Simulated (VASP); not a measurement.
NbRu under changes of volume

One of the cells (16.462 Å³/atom); the others are scaled copies at fixed shape and fractional positions:

```
Ru Nb
1.0
     3.20509    0.00000    0.00000
     0.00000    3.20509    0.00000
     0.00000    0.00000    3.20509
Ru Nb
1 1
Direct
  0.50000 0.50000 0.50000
  0.00000 0.00000 0.00000
```

| Property | Result |
| --- | --- |
| Program | VASP 6.6.1 |
| Functional | PBEsol |
| Potentials or basis | VASP PAW PBE potentials, release 64 (Ru_pv, Nb_sv) |
| Cutoff | 520 eV |
| k mesh | 8 × 8 × 8 |
| Occupations | fermi-dirac, width 0.05 eV |
| Spin | no spin polarisation |

| volume (Å³/atom) | energy over the lowest point (meV/atom) | pressure (GPa) |
| --- | --- | --- |
| 15.171 | 4.58 | 5.1 |
| 15.494 | 0.00 | -0.5 |
| 15.817 | 5.94 | -5.4 |
| 16.462 | 45.20 | -13.8 |
| 16.785 | ? | ? |
| 17.108 | 114.86 | -20.6 |

**Question.** What does the run at 16.785 Å³/atom give?

**Answer.** Energy over the lowest point 76.64 meV/atom; pressure -17.4 GPa.

Worked out: A Birch-Murnaghan fit of order 3 (a polynomial in V^(-2/3)) to the other rows has its minimum at 15.47 Å³/atom with B0 = V·E''(V) = 253 GPa and B' = 4.3. It gives 76.64 meV/atom at 16.785 Å³/atom, against the run's 76.64, and -dE/dV = -17.3 GPa, against -17.4.

Energies are extrapolated to zero smearing.

Caveats: the PAW data sets were made with another functional, which shifts forces and pressure a little.

Time and hardware: 6 timed runs behind this (PBEsol equation of state; inputs of 2 atoms) took 15 to 16 s of wall time each (median 16 s), on one MPI rank of Intel Xeon Platinum 8259CL (Skylake/Cascade Lake). Launch command: `mpirun -np 1 vasp_std > vasp.out`. The hosts were shared with other jobs, which can slow a run.
